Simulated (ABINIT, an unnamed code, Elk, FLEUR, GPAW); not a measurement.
Measured and computed band gap of 6 crystals

Computed band gap (eV) beside measured values. Gaps hold for the cell as given (a database cell, not always the measured one). They are the smaller of the mesh's gap and, where one was run, the band path's. Brackets give the space group and the cell's volume in Å³ per atom. Spin polarisation and spin-orbit coupling are off unless named.

- PBE: ABINIT (JTH PAW PBE v2.0) for GaCuSe2, GaN, ZnS, KI, KCl; GPAW (PAW data sets generated for this functional) for CdS; cutoffs 435 to 707 eV; k meshes of 64 to 1000 points
- PBEsol: unnamed code (all-electron LAPW, scalar-relativistic) for GaCuSe2, GaN, ZnS, KI, KCl; FLEUR (all-electron) for CdS; k meshes of 196 to 1000 points
- LDA: FLEUR (all-electron) for CdS, GaN; the unnamed code (all-electron LAPW, scalar-relativistic) for ZnS, KI; ABINIT (JTH PAW LDA v2.0) for GaCuSe2; Elk (all-electron APW+lo) for KCl; cutoff 544 eV for plane waves; k meshes of 64 to 1000 points

| crystal | measured | T (K) | PBE | PBEsol | LDA |
| --- | --- | --- | --- | --- | --- |
| GaCuSe2 (I-42d, 8 atoms; 21.76) | 1.68 | 300 | 0.24 | 0.16 | 0.08 |
| CdS (P6_3mc, 4 atoms; 25.12) | 2.48 | 300 | 1.18 | 1.06 | 0.91 |
| GaN (F-43m; 11.44) | 3.3 | 0 | 1.71 | 1.68 | 1.74 |
| ZnS (P6_3mc, 4 atoms; 19.60) | 3.91 | 4 | 2.24 | 2.11 | 1.99 |
| KI (Fm-3m; 44.09) | 6.32 | - | 3.96 | 3.82 | 3.60 |
| KCl (Fm-3m; 31.15) | 8.68 | - | 5.19 | 5.03 | 4.75 |
| mean error (eV) |  |  | -1.98 | -2.09 | -2.22 |
| mean absolute error (eV) |  |  | 1.98 | 2.09 | 2.22 |

Measured values are compiled from printed reference works, often rounded. A dash under T means that the source gives none. Measured gaps of wide-gap crystals can be optical edges, which lie under the fundamental gap.

Mean absolute errors: PBE 1.98, PBEsol 2.09, LDA 2.22 eV; mean signed errors: PBE -1.98, PBEsol -2.09, LDA -2.22 eV. The worst miss is LDA on KCl (-3.93 eV). PBE, PBEsol: semilocal functionals lack the derivative discontinuity, so their gaps mostly come out too small. LDA: LDA and GGA levels lack the derivative discontinuity and hold self-interaction, so their gaps mostly come out too small. The runs are for a static lattice, while the measurements hold temperature and zero-point motion. No column holds spin-orbit coupling, which bears on the band edges of GaCuSe2, KI. LDA stands for any of its common fits to the electron gas. Columns can differ in programs, potentials, basis sets, cutoffs, meshes and task within a row, which adds scatter of its own. Where several set-ups ran one level, the entry is one near their median; a run lay far from it for GaN.

Run times: PBEsol band structure in the unnamed code (5 runs, 2 to 8 atoms), 3.1 to 82 s each on 1 to 4 threads; LDA band structure in the unnamed code (2 runs, 2 to 4 atoms), 7.8 to 51 s each on 1 to 2 threads. The times give a sense of scale, and aren't a controlled comparison. The hosts were shared, so the times are rough. The unnamed code was a development build.
